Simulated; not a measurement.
VSe2:

```xyz
3
Lattice="3.3550 0.0000 0.0000 -1.6775 2.9055 0.0000 0.0000 0.0000 6.1340" Properties=species:S:1:pos:R:3 pbc="T T T"
Se    1.6775    0.9685    4.6005
Se    0.0000    1.9370    1.5335
V     0.0000    0.0000    0.0000
```

Below is the output of the program for this cell. Logs are shortened: lines on timing, memory, paths and dates and some standing lists are left out, and cuts for length are marked.

```text
Warning: output.stress: scf.convergence.dr2_threshold = 1e-7 eV (the SCF's general default) is looser than the 3e-10 eV advised for a printed stress (1e-10 eV for each atom of the cell: 3). What an SCF threshold leaves in a stress goes as its square root, and in the free energy as the threshold itself, and one threshold admits the most on a small cell: of the crystals measured, under no hybrid functional and no lock of the moments, on runs that ended without the residual-converged pass, on stresses that held no estimate of that error, the worst erred by over 100 MPa in a component at 1e-7 eV an atom and by under 5 at 1e-10. Set scf.convergence.dr2_threshold to 3e-10 eV or tighter. The threshold is an SCF's pass mark: one that does not reach it within its budget of iterations ends unconverged, or closes short of it on a stop that the run arms, and scf.convergence.dr2_threshold's page says what that costs each kind of run
Warning: RAYON_NUM_THREADS=2 ignored (pool sized by the plan → 2); use --threads N
Engine: dft, aarch64-unknown-linux-gnu
Pseudopotentials: kind: paw
Pseudopotential: Se, paw, valence charge 16, recommended cutoff 420 eV (normal), Se.paw
Pseudopotential: V, paw, valence charge 13, recommended cutoff 420 eV (normal), V.paw
Functional definition: PBE
  parameter kappa = 0.804
  parameter beta = 0.06672455060314922
  exchange = pbe_x(kappa = kappa, mu = beta*pi^2/3)
  correlation = pbe_c(beta = beta)
Crystal: 3 atoms, lattice volume = 59.794 Å³
Basis set: ecut = 420 eV, 1185 PW (Γ), exchange–correlation on 48×48×90 points (8 copies of the dense FFT grid, shifted against one another)
Bands: 30, of which v1, the nominal top of the filled ones, is band 23 counted from 1 (22 counted from 0)
Symmetry: 12 space group operations
Space group: P-3m1 (ITA 164), of the structure as read, at distance tolerance 3.9e-5 Å
Magnetic group: BNS 164.85 (UNI 1315), of the structure as read, at distance tolerance 3.9e-5 Å
k-points: 35 of 256
Non-local potential: Se, projectors of the file, l = 0: 2, l = 1: 2, l = 2: 3, l = 3: 1
Non-local potential: V, projectors of the file, l = 0: 3, l = 1: 2, l = 2: 3, l = 3: 1
PAW form: soft (Blöchl's): semilocal exchange-correlation on the pseudo side does not see the compensation charge
PAW one-centre angular grid: Se, 590 points (default); XC on 64 Gauss nodes
PAW one-centre angular grid: V, 590 points (default); XC on 64 Gauss nodes
Initial density: superposition of atomic densities (chi_scale 0.1, normalization cell, long waves kept (reshape's long-wave potential 0.07 eV rms))
Starting moments: Σ|m| = 4 μB on 1 of 3 sites
Initial wavefunctions: pseudopotential atomic-orbital guess
[... 27 lines left out ...]
Entropy (-TS):   -0.044942 eV (-14.981 meV/atom)
Fermi energy:    10.638252 (↑ 12.008301, ↓ 9.268202) eV
--- Per-component energies (eV) ---
  E_band       = -903.097336
  E_kinetic    = 578.939095
  E_local      = -6070.794197  (includes V_loc(G=0)·N_el)
  E_nonlocal   = -1231.102489
  E_hartree    = 2974.246790
  E_xc         = -339.690811
  E_vxc        = -362.846783  (∫ρ·V_xc dr)
  E_paw        = -4939.372309  (= ΣΔE_a)
  E_vpaw       = 234.214890  (= ΣTr[D̂ρ^β])
  E_aug_tail   = -0.000825  (compensation charges beyond the density's cutoff)
  E_ewald      = -4822.044678
  E_smearing   = -0.044942  (= −TS)
  E_closure    = 0.000000  (closes the sum)
  Σ components = -13849.864366   (vs F -13849.864366, Δ=0.00e0)
--- Forces (eV/Å), atoms counted from 1 ---
  atom   1  Se     0.00000000    -0.00000000    -1.55593265
  atom   2  Se    -0.00000000     0.00000000     1.55593265
  atom   3  V      0.00000000     0.00000000     0.00000000
  max |Σ_I F_I| component: 2.22e-16 eV/Å
--- Stress (GPa, compression-positive) ---
       14.470929       0.000000      -0.000000
       -0.000000      14.470929       0.000000
        0.000000       0.000000      14.279369
  P = ⅓ Tr σ = 14.4071 GPa (144.071 kbar)
--- Band table (eV; the first three rows and the last of 70) ---
  k-point 0 ↑: bands = ["-53.2310", "-37.0743", "-37.0743", "-37.0738", "-37.0738", "-37.0484", "-37.0484", "-37.0479", "-37.0479", "-37.0348", "-37.0341", "-27.2387", "-27.0978", "-27.0978", "-4.2264", "-2.8288", "4.5223", "8.3475", "8.3475", "10.0877", "10.5958", "10.7516", "10.7516", "11.1704", "11.1704", "14.1422", "14.1422", "16.8014", "16.8358", "20.3146"]
  k-point 1 ↑: bands = ["-53.2310", "-37.0744", "-37.0744", "-37.0738", "-37.0738", "-37.0484", "-37.0484", "-37.0480", "-37.0480", "-37.0347", "-37.0342", "-27.2387", "-27.0978", "-27.0978", "-4.0993", "-3.0377", "5.0652", "8.3670", "8.3670", "8.7247", "10.7470", "10.7470", "11.0879", "11.0879", "11.1421", "14.2666", "14.2666", "16.9628", "17.7727", "20.3142"]
  k-point 2 ↑: bands = ["-53.2310", "-37.0744", "-37.0744", "-37.0737", "-37.0737", "-37.0482", "-37.0482", "-37.0482", "-37.0482", "-37.0345", "-37.0344", "-27.2387", "-27.0979", "-27.0979", "-3.9006", "-3.3139", "6.0031", "7.3933", "8.3872", "8.3872", "10.7426", "10.7426", "11.0086", "11.0086", "11.3052", "14.3899", "14.3899", "17.1586", "18.7191", "20.2995"]
  k-point 34 ↓: bands = ["-51.0210", "-36.9847", "-36.9839", "-36.9833", "-36.9829", "-36.9705", "-36.9705", "-36.9699", "-36.9696", "-36.9595", "-36.9595", "-25.1857", "-24.9191", "-24.8910", "-1.4818", "-1.4003", "6.0762", "6.3439", "7.3869", "7.7262", "8.7859", "9.0219", "13.1705", "13.9780", "14.0388", "14.8322", "15.6302", "17.7193", "18.4657", "19.5961"]
```

Question: What input gives this log?

Answer: Single point with PBE, collinear spin, ferromagnetic start. The files as run (others can give the same):

input.yaml
```yaml
crystal:
  lattice:
    - [3.355, 0.0, 0.0]
    - [-1.6775, 2.9055152297, 0.0]
    - [0.0, 0.0, 6.134]
  atoms:
    - { symbol: Se, position: [0.6666666667, 0.3333333333, 0.75] }
    - { symbol: Se, position: [0.3333333333, 0.6666666667, 0.25] }
    - { symbol: V, position: [0.0, 0.0, 0.0], spin: 4.0 }
hamiltonian:
  xc: pbe
  pseudopotentials: { kind: paw }
magnetization:
  spin_polarized: true
  initial_magnetization: 4.0
  spin_locking: { lock_magnetization: hard }
kpoints:
  mp_grid: { grid: [8, 8, 4] }
scf:
  occupations: { method: fermi_dirac, width: 0.05 }
  lower_state_search: "off"
output:
  forces: true
  stress: true
  eigenvalues: true
```

Potentials or basis: built-in PAW.
Command:
```console
$ dft run input.yaml --threads 2 --pin off --max-ram 5632MiB --backend cpu --events-out ev --progress --plain --runs-dir out
```

Caveat: this functional lacks dispersion, which binds the layers, so the pressure and a relaxed spacing across them are unreliable; the total moment is fixed, so each spin has its own Fermi level; forces of over 1 eV/Å show positions far from the minimum, so gaps and moduli don't describe the material at rest; the thresholds are loose for stress.

The PBE single point behind this (3 atoms in its input) took 5.1 s of wall time on 2 threads of Arm Neoverse V1, with a peak memory of 0.39 GiB. The host was shared with other jobs. The program was a development build.
